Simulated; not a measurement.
Ta₂O₅: random displacements

Computed with an electronic-structure code, DFT PBEsol, scalar-relativistic, plane waves, PAW. The runs took a 420 eV cutoff, a Γ-centred 8×8×4 mesh and Gaussian smearing (0.05 eV). Spin–orbit coupling is left out, which matters for the heavy elements here. No spin polarisation. Energies are free energies at this smearing, counted from the undisturbed cell; pressure is positive in compression.

Reference structure (relaxed at this level; it needn't be the usual structure):

```xyz
7
Lattice="3.8394 0.0000 -0.0274 0.0000 3.8598 0.0000 -1.8645 0.0000 6.5173" Properties=species:S:1:pos:R:3 pbc="T T T"
Ta    1.0046    0.0000    5.1450
Ta    0.9702    0.0000    1.3449
O     1.0078    1.9299    5.1900
O     0.9670    1.9299    1.3000
O    -0.9105    0.0000    5.6669
O     2.8853    0.0000    0.8230
O     0.9874    0.0000    3.2450
```

The atoms are displaced (Å, in the unstrained cell):

```
atom ux uy uz
 Ta1  -0.024   0.079   0.156
 Ta2  -0.064  -0.013  -0.069
  O3   0.067  -0.074  -0.037
  O4  -0.089  -0.019  -0.016
  O5   0.049   0.068   0.000
  O6  -0.063  -0.063  -0.061
  O7   0.124   0.022   0.027
```

Strain (Voigt, engineering shear): (0.0084, 0.0088, -0.0132, -0.0091, -0.0188, 0.0111).

(1) What are the energy change, the stress and the forces?

Results:

(1) ΔE = 116.1 meV/atom; stress (xx, yy, zz, yz, xz, xy; compression positive) (9.55, -1.95, -0.72, 0.07, 3.46, -0.88) GPa; gap on the mesh 1.61 eV.
```tsv
atom	Fx (eV/Å)	Fy	Fz
Ta1	0.74	-0.54	-5.23
Ta2	0.83	-0.02	4.24
O3	-0.11	1.74	0.54
O4	-0.02	0.00	-0.34
O5	-1.68	-0.67	0.38
O6	0.79	-0.03	1.82
O7	-0.55	-0.48	-1.40
```

Cost: 1 run of about 0.25 core-minutes, on AMD EPYC 9R45 (Zen 5) (shared hosts).